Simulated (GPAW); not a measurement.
Runs of GPAW 26.7.0 on KF (Carobbiite). The structure is cubic, space group Fm-3m (No. 225). Conventional cell: a = 5.344 Å, b = 5.344 Å, c = 5.344 Å, α = 90.00°, β = 90.00°, γ = 90.00°. K (site symmetry m-3m) is surrounded by 6 F at 2.67 Å. F (site symmetry m-3m) is surrounded by 6 K at 2.67 Å. 

```csv
task,level,cell,optimizer,fmax,max steps,convergence,gap on the mesh (eV),pressure (GPa),relaxed volume (Å³/atom)
relaxation of cell and atoms,PBEsol,relaxed,BFGS,0.02 eV/Å,60,density=1e-05 forces=0.0001,6.29,0.1,(c)
relaxation of cell and atoms,PBEsol+D3(BJ),relaxed,BFGS,0.02 eV/Å,60,density=1e-05 forces=0.0001,6.49,-0.1,(b)
relaxation of cell and atoms,PBEsol+D3(BJ)+ATM,relaxed,BFGS,0.02 eV/Å,60,density=1e-05 forces=0.0001,6.47,0.0,17.58
single point,PBEsol,"atoms moved at random, drawn with an rms of 0.05 Å",-,-,-,-,6.04,-1.5,-
relaxation of cell and atoms,PBEsol+D4,relaxed,BFGS,0.02 eV/Å,60,density=1e-05 forces=0.0001,6.36,0.2,(a)
relaxation of cell and atoms,PBEsol+D3,relaxed,BFGS,0.02 eV/Å,60,density=1e-05 forces=0.0001,6.37,0.0,17.91
single point,PBEsol,as given,-,-,-,-,6.04,-1.5,-
```

Alike in all rows: potentials or basis PAW data sets generated in the run's folder for this functional, pw; no spin polarisation; k mesh 9 × 9 × 9; cutoff (eV) 800; smearing fermi-dirac 0.05 eV.

Question: Estimate the missing entries.

Answer: (a) 17.95; (b) 17.51; (c) 18.18.

Caveats: an odd mesh through Γ misses points on the zone boundary, where band edges often lie; the real-space grid changes only in steps as the cell moves (some runs).

Cost: 7 timed runs behind this (inputs of 2 atoms) needed 23 s to 3.1 min of wall time each (median 69 s), on one thread of Arm Neoverse V1. Among them: PBEsol cell relaxation, 52 s; PBEsol+D3 cell relaxation, 67 s; PBEsol+D3(BJ) cell relaxation, 70 s; PBEsol single point (2 runs), 23 s to 3.1 min each; PBEsol+D4 cell relaxation, 1.8 min. The times give a sense of scale, and aren't a controlled comparison. The hosts were shared with other jobs, which can slow a run.
